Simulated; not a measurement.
Space group P4/mmm (No. 123). a = 2.966 Å, b = 2.966 Å, c = 3.407 Å, α = 90.00°, β = 90.00°, γ = 90.00°
| atom | site | symmetry | x | y | z |
| --- | --- | --- | --- | --- | --- |
| Ti | 1d | 4/mmm | 0.5000 | 0.5000 | 0.5000 |
| Rh | 1a | 4/mmm | 0.0000 | 0.0000 | 0.0000 |

Equation of state of this TiRh structure (not necessarily the ground state), with shape and atoms relaxed at each volume where symmetry leaves them free. It has no gap at any of these volumes. These are results of DFT PBE, scalar-relativistic, plane waves, PAW, not measurements.

Cutoff 420 eV; k points 14×14×12 on the computed 2-atom cell (Γ-centred); Gaussian smearing, width 0.10 eV; no spin polarisation.

```csv
V (Å³/atom),E − E(largest V) (meV/atom),P (GPa)
13.186,84.96,32.11
13.636,9.57,22.01
14.085,-39.68,13.44
14.535,-66.75,6.17
14.984,-75.00,-0.01
15.434,-67.27,-5.26
15.883,-45.97,-9.71
16.483,0.00,-14.59
```

Fit a third-order Birch–Murnaghan equation to E(V).

V0 = 14.98 Å³/atom, B0 = 189 GPa, B0' = 4.4.

Wall-clock times with 2 atoms in the input, where recorded: PBE fixed-volume relaxation (7 runs), 16 to 30 s each on one thread of Intel Xeon Platinum 8488C (Sapphire Rapids); PBE cell relaxation, 34 s on one thread of Arm Neoverse V2. This isn't a like-for-like benchmark. The hosts were shared, and the program was a development build.
